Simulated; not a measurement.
# Choice of functional: AgBr

```
Ag Br
1.0
     0.00000    2.88605    2.88605
     2.88605    0.00000    2.88605
     2.88605    2.88605    0.00000
Ag Br
1 1
Direct
  0.50000 0.50000 0.50000
  0.00000 0.00000 0.00000
```

Atom numbers follow the list: Ag1, Br2.

The cell is COD entry 9011682, as deposited and not checked against the literature; nothing was relaxed.

One fixed cell is solved with several functionals by full-potential LAPW, scalar-relativistically. A positive pressure means that the functional wants a larger cell.

Sampling and basis: a Γ-centred 7×7×7 k mesh, Fermi–Dirac smearing of 0.02 eV, basis error target 0.5 meV/atom, no spin polarisation.

Gaps under 0.4 eV may close at points that the mesh misses.

| setting | P (GPa) | gap over the k mesh and a high-symmetry path (eV) | lowest level at Γ above −25 eV, from the valence-band top or, without a gap, the Fermi level (eV) |
| --- | --- | --- | --- |
| PBE | 1.52 | ? | -14.98 |
| LDA | -4.83 | 0.38 | -15.04 |
| PBEsol | -2.33 | ? | -15.01 |
| r²SCAN | 0.31 | 1.30 | -15.46 |

Problem. Give the missing entry: row "PBEsol", column "gap over the k mesh and a high-symmetry path (eV)".

Solution. 0.51.

Problem. Fill in "gap over the k mesh and a high-symmetry path (eV)" for the row "PBE".

Solution. 0.68.

Run times: 4 timed runs behind this (inputs of 2 atoms) took 5.2 to 16 s of wall time each, on one thread of Arm Neoverse V1 or Intel Xeon 6975P-C (Granite Rapids). Launch command: `dft run input.yaml --threads 1 --pin off --max-ram 2048MiB --backend cpu --events-out ev --progress --plain --runs-dir out`. The hosts were shared, and the program was a development build.
